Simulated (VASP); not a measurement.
# ScAlN2 (I4_1/amd) in VASP: a series of runs

Runs on ScAlN2. Level: PBE. Tasks: single point.

All numbers are computed with VASP 6.6.1; they aren't measurements. Logs are shortened: lines on timing, memory, paths and dates and some standing lists are left out, and cuts for length are marked.

**1. The undisturbed crystal**

It takes space group I4_1/amd (No. 141, tetragonal). The conventional cell has a = 4.399 Å, b = 4.399 Å, c = 8.397 Å, α = 90.00°, β = 90.00°, γ = 90.00°. Sc (site symmetry -4m2) has 6 N at 2.20 Å as nearest neighbours. Around Al (site symmetry -4m2) lie 6 N at 1.99 to 2.20 Å. N (site symmetry 2mm) has 3 Al at 1.99 to 2.20 Å and 3 Sc at 2.20 Å as nearest neighbours.

The cell comes from a database or a generator and needn't be the stable form of this composition.

**2. Single point, PBE**

Contents of INCAR:

```
SYSTEM = ScAlN2
ADDGRID  = .FALSE.      
ALGO     = Normal         ! electronic algorithm
EDIFF    = 1E-7           ! SCF threshold, eV
ENCUT    = 460            ! plane-wave cutoff, eV
GGA      = PE             ! functional
ISIF     = 2              ! what is computed and relaxed
ISMEAR   = 0              ! smearing method
LASPH    = .TRUE.         ! aspherical terms in the spheres
LCHARG   = .FALSE.        ! write CHGCAR
LREAL    = .FALSE.        ! projectors in reciprocal space
LWAVE    = .FALSE.        ! write WAVECAR
NELM     = 100            ! most SCF steps
PREC     = Accurate       ! precision mode
SIGMA    = 0.5            ! smearing width, eV
```

Contents of KPOINTS:

```
k-points
0
G
  4 4 4
  0 0 0
```

Contents of POSCAR:

```
ScAlN2
1.0
   -2.1994840000      2.1994840000      4.1986215000
    2.1994840000     -2.1994840000      4.1986215000
    2.1994840000      2.1994840000     -4.1986215000
Sc Al N
2 2 4
Direct
    0.0249300000      0.0218680000      0.0351080000
    0.7198370000      0.2671030000      0.4923180000
    0.4765170000      0.5115960000     -0.0129080000
    0.2484910000      0.7593750000      0.5245910000
    0.7367600000      0.7096570000     -0.0236770000
    0.0068390000      0.5017400000      0.4914030000
    0.2796040000      0.2446150000      0.0075380000
    0.4969160000      0.9859050000      0.4975910000
```

Potentials or basis: VASP PAW PBE potentials, release 64 (Sc_sv, Al, N).

Launch:

```sh
$ cat potpaw_PBE.64/Sc_sv/POTCAR potpaw_PBE.64/Al/POTCAR potpaw_PBE.64/N/POTCAR > POTCAR
$ mpirun -np 1 vasp_std > vasp.out
```

OUTCAR:

```text
SYSTEM = ScAlN2
   EDIFF = 1E-7
   ENCUT = 460
   GGA = PE
   ISIF = 2
   ISMEAR = 0
   LASPH = .TRUE.
   LREAL = .FALSE.
   NELM = 100
   PREC = Accurate

 Found     36 irreducible k-points:

 Following reciprocal coordinates:
            Coordinates               Weight
  0.000000  0.000000  0.000000      1.000000
  0.250000  0.000000  0.000000      2.000000
  0.000000  0.250000  0.000000      2.000000
  0.000000  0.250000 -0.250000      2.000000
  0.250000  0.000000 -0.250000      2.000000
  0.500000  0.000000  0.000000      1.000000
   k-points           NKPTS =     36   k-points in BZ     NKDIM =     36   number of bands    NBANDS=     29
   number of dos      NEDOS =    301   number of ions     NIONS =      8
   total plane-waves  NPLWV =  64000
   dimension x,y,z NGX =    40 NGY =   40 NGZ =   40
   dimension x,y,z NGXF=    80 NGYF=   80 NGZF=   80
   ions per type =               2   2   4
   NGX,Y,Z   is equivalent  to a cutoff of  12.73, 12.73, 12.73 a.u.
   NGXF,Y,Z  is equivalent  to a cutoff of  25.45, 25.45, 25.45 a.u.
 SYSTEM =  ScAlN2
   PREC   = accura    normal or accurate (medium, high low for compatibility)
   ISTART =      0    job   : 0-new  1-cont  2-samecut
   ICHARG =      2    charge: 1-file 2-atom 10-const
   ISPIN  =      1    spin polarized calculation?
   LNONCOLLINEAR =      F non collinear calculations
   LSORBIT =      F    spin-orbit coupling
   LASPH  =      T    aspherical Exc in radial PAW
   ENCUT  =  460.0 eV  33.81 Ry    5.81 a.u.   9.14  9.14  9.14*2*pi/ulx,y,z
   NELM   =    100;   NELMIN=  2; NELMDL= -5     # of ELM steps
   EDIFF  = 0.1E-06   stopping-criterion for ELM
   LREAL  =      F    real-space projection
   EDIFFG = 0.1E-05   stopping-criterion for IOM
   NSW    =      0    number of steps for IOM
   IBRION =     -1    ionic relax: 0-MD 1-quasi-New 2-CG
   NFREE  =      0    steps in history (QN), initial steepest desc. (CG)
   ISIF   =      2    stress and relaxation
   ISYM   =      2    0-nonsym 1-usesym 2-fastsym
   POTIM  = 0.5000    time-step for ionic-motion
   TEBEG  =    0.0;   TEEND  =   0.0 temperature during run
   PSTRESS=    0.0 pullay stress
   NELECT =      48.0000    total number of electrons
   NUPDOWN=      -1.0000    fix difference up-down
   EMIN   =  10.00;   EMAX   =-10.00  energy-range for DOS
   EFERMI =   0.00;   METHOD = LEGACY
   ISMEAR =     0;   SIGMA  =   0.50  broadening in eV -4-tet -1-fermi 0-gaus
   EFERMI_NEDOS =   21; number of points for ismear=-14 and -15
   IALGO  =     38    algorithm
   IMIX   =      4    mixing-type and parameters
     AMIX     =   0.40;   BMIX     =  1.00
     AMIX_MAG =   1.60;   BMIX_MAG =  1.00
  volume/ion in A,a.u.               =      10.16        68.54
  Fermi-wavevector in a.u.,A,eV,Ry     =   1.373681  2.595880 25.674176  1.886999
  Thomas-Fermi vector in A             =   2.499176
   LORBIT       =      0    0 simple, 1 ext, 2 COOP (PROOUT), +10 PAW based schemes
   GGA     = PE    functional components
   LHFCALC =     F    Hartree Fock is set to
   AEXX    =    0.0000 exact exchange contribution
   IVDW    =     0    specifies the selected vdW correction
   LEPSILON=     F    determine dielectric tensor
   LRPA    =     F    only Hartree local field effects (RPA)
 non-spin polarized calculation
 Gauss-broadening in eV      SIGMA  =   0.50
  energy-cutoff  :      460.00
  volume of cell :       81.25
 maximum number of plane-waves:      1854
 NGX is ok and might be reduce to    40
   NGX = 19   NGY = 19   NGZ = 19

 number of electron      48.0000001 magnetization

 Free energy of the ion-electron system (eV)
  ---------------------------------------------------
  ext. energy  EPLUGINS =         0.00000000
  ---------------------------------------------------
  free energy    TOTEN  =       -64.22080494 eV

  energy without entropy =      -64.21770193  energy(sigma->0) =      -64.21925343

 E-fermi :   7.7169     XC(G=0): -11.9081

 val. band max:        7.0136688283   @ k =   0.0000   0.0000   0.0000
 cond. band min:       8.3404556786   @ k =   0.5000   0.5000   0.5000
 fundamental gap:      1.3267868503
 Fermi energy:         7.7169237203

 k-point     1 :       0.0000    0.0000    0.0000
  band No.  band energies     occupation
      1     -40.8368      2.00000
      2     -40.4922      2.00000
      3     -19.7790      2.00000
      4     -19.5884      2.00000
      5     -19.5646      2.00000
      6     -19.3001      2.00000
[... 21 lines left out ...]
     28      10.9543      0.00000
     29      11.2626      0.00000

 k-point     2 :       0.2500    0.0000    0.0000
  band No.  band energies     occupation
      1     -40.8314      2.00000
      2     -40.4972      2.00000
      3     -19.7703      2.00000
      4     -19.6202      2.00000
      5     -19.6003      2.00000
      6     -19.2857      2.00000
[... 21 lines left out ...]
     28      11.6685      0.00000
     29      11.8308      0.00000

 k-point     3 :       0.0000    0.2500    0.0000
  band No.  band energies     occupation
      1     -40.8333      2.00000
      2     -40.4952      2.00000
      3     -19.7719      2.00000
      4     -19.6301      2.00000
      5     -19.5738      2.00000
      6     -19.3024      2.00000
[... 21 lines left out ...]
     28      11.6134      0.00000
     29      11.7960      0.00000

 k-point     4 :       0.0000    0.2500   -0.2500
  band No.  band energies     occupation
      1     -40.8339      2.00000
      2     -40.4946      2.00000
      3     -19.8027      2.00000
      4     -19.6127      2.00000
      5     -19.5916      2.00000
      6     -19.2897      2.00000
[... 21 lines left out ...]
     28      11.4539      0.00000
     29      11.6777      0.00000

 k-point     5 :       0.2500    0.0000   -0.2500
  band No.  band energies     occupation
      1     -40.8335      2.00000
      2     -40.4949      2.00000
      3     -19.7750      2.00000
      4     -19.6308      2.00000
      5     -19.5725      2.00000
      6     -19.3019      2.00000
[... 21 lines left out ...]
     28      11.6081      0.00000
     29      11.7635      0.00000

 k-point     6 :       0.5000    0.0000    0.0000
  band No.  band energies     occupation
      1     -40.8257      2.00000
      2     -40.5025      2.00000
      3     -19.7617      2.00000
      4     -19.6720      2.00000
      5     -19.6122      2.00000
      6     -19.2672      2.00000
[... 21 lines left out ...]
     28      11.8041      0.00000
     29      11.9410      0.00000

 [... further k-points ...]

------------------------ aborting loop because EDIFF is reached ----------------------------------------

  FORCE on cell =-STRESS in cart. coord.  units (eV):
  Direction    XX          YY          ZZ          XY          YZ          ZX
  --------------------------------------------------------------------------------------
  -------------------------------------------------------------------------------------
  Total        2.7185781      2.2704676      0.9929947      0.2725325      1.5335343      0.0097211
  in kB       53.6097857     44.7731406     19.5816463      5.3742841     30.2409711      0.1916971
  external PRESSURE =      39.3215242 kB  Pullay stress =       0.0000000 kB

 VOLUME and BASIS-vectors are now :
 -----------------------------------------------------------------------------
  energy-cutoff  :      460.00
  volume of cell :       81.25
      direct lattice vectors                 reciprocal lattice vectors
    -2.199484000  2.199484000  4.198621500     0.000000000  0.227326046  0.119086705
     2.199484000 -2.199484000  4.198621500     0.227326046  0.000000000  0.119086705
     2.199484000  2.199484000 -4.198621500     0.227326046  0.227326046  0.000000000

 POSITION                                       TOTAL-FORCE (eV/Angst)
 -----------------------------------------------------------------------------------
      0.07048      0.08395      0.04908        -0.709518     -1.501700     -1.371895
      0.08706      2.07863      2.07673        -1.345197      2.537843      0.781625
      2.24825      2.09394      0.00429         0.004715      0.846607     -0.342226
      2.27751      0.03015      2.02909        -0.144900     -0.346790      1.028637
      2.08779      2.20702      1.97375         2.074931      0.049019      0.069869
      2.16936     -0.00769      0.07212         0.664446      0.644215      0.290838
     -0.06038      0.09354      2.16935        -0.241736     -2.050486      0.582978
      2.16997      0.01892      4.13661        -0.302741     -0.178708     -1.039826
 -----------------------------------------------------------------------------------
    total drift:                                0.000373     -0.000055     -0.000177

  FREE ENERGIE OF THE ION-ELECTRON SYSTEM (eV)
  ---------------------------------------------------
  free  energy   TOTEN  =       -64.2208049371 eV

  energy  without entropy=      -64.2177019286  energy(sigma->0) =      -64.21925343
```

Run time: 1.8 min. Hardware: 1 thread of Intel Xeon Platinum 8259CL at 2.50GHz (Skylake/Cascade Lake), shared host; peak memory 0.27 GiB.

The run converged, but some of its settings lie outside the range that counts as converged, so its numbers aren't taken as properties of the crystal.

Results:

```yaml
Free_energy: -64.2208 eV
Pressure: 3.9 GPa
Largest_force: 2.977 eV/Å
Band_gap_on_the_k_mesh: 1.33 eV, indirect (least direct gap 1.78 eV)
```

Caveat: the k mesh is coarse (spacing up to 0.50 Å⁻¹), so the values aren't converged; the cutoff is under 1.25 times the usual one of these potentials, so pressure, stress and relaxed cells hold a basis-set (Pulay) error.

**3. Single point, PBE**

Edit INCAR of step 2 so:

```diff
@@ -14,2 +14,2 @@
 PREC     = Accurate       ! precision mode
-SIGMA    = 0.5            ! smearing width, eV
+SIGMA    = 0.1            ! smearing width, eV
```

KPOINTS is that of step 2.

POSCAR is that of step 2.

Potentials or basis: VASP PAW PBE potentials, release 64 (Sc_sv, Al, N).

Launch:

```sh
$ cat potpaw_PBE.64/Sc_sv/POTCAR potpaw_PBE.64/Al/POTCAR potpaw_PBE.64/N/POTCAR > POTCAR
$ mpirun -np 1 vasp_std > vasp.out
```

Run time: 1.9 min. Hardware: 1 thread of Intel Xeon Platinum 8259CL at 2.50GHz (Skylake/Cascade Lake), shared host; peak memory 0.27 GiB.

These settings aren't checked as converged: the numbers below hold their error.

Results:

- Free energy: -64.2204 eV
- Pressure: 3.9 GPa
- Largest force: 2.974 eV/Å
- Band gap on the k mesh: 1.33 eV, indirect (least direct gap 1.77 eV)

Caveat: the k mesh is coarse (spacing up to 0.50 Å⁻¹), so the values aren't converged; the cutoff is under 1.25 times the usual one of these potentials, so pressure, stress and relaxed cells hold a basis-set (Pulay) error.

**4. Single point, PBE**

Edit INCAR of step 3 so:

```diff
@@ -13,3 +13,3 @@
 NELM     = 100            ! most SCF steps
-PREC     = Accurate       ! precision mode
-SIGMA    = 0.1            ! smearing width, eV
+PREC     = Low            ! precision mode
+SIGMA    = 0.05           ! smearing width, eV
```

KPOINTS is that of step 3.

POSCAR is that of step 3.

Launch:

```sh
$ cat potpaw_PBE.64/Sc_sv/POTCAR potpaw_PBE.64/Al/POTCAR potpaw_PBE.64/N/POTCAR > POTCAR
$ mpirun -np 1 vasp_std > vasp.out
```

Wall time 62 s (1 thread of Intel Xeon Platinum 8259CL at 2.50GHz (Skylake/Cascade Lake), shared host); peak memory 0.17 GiB.

The run converged, but some of its settings lie outside the range that counts as converged, so its numbers aren't taken as properties of the crystal.

What came out:

```
Free energy            : -64.2241 eV
Pressure               : 4.0 GPa
Largest force          : 2.977 eV/Å
Band gap on the k mesh : 1.33 eV, indirect (least direct gap 1.77 eV)
```

Caveat: the k mesh is coarse (spacing up to 0.50 Å⁻¹), so the values aren't converged; the cutoff is under 1.25 times the usual one of these potentials, so pressure, stress and relaxed cells hold a basis-set (Pulay) error.
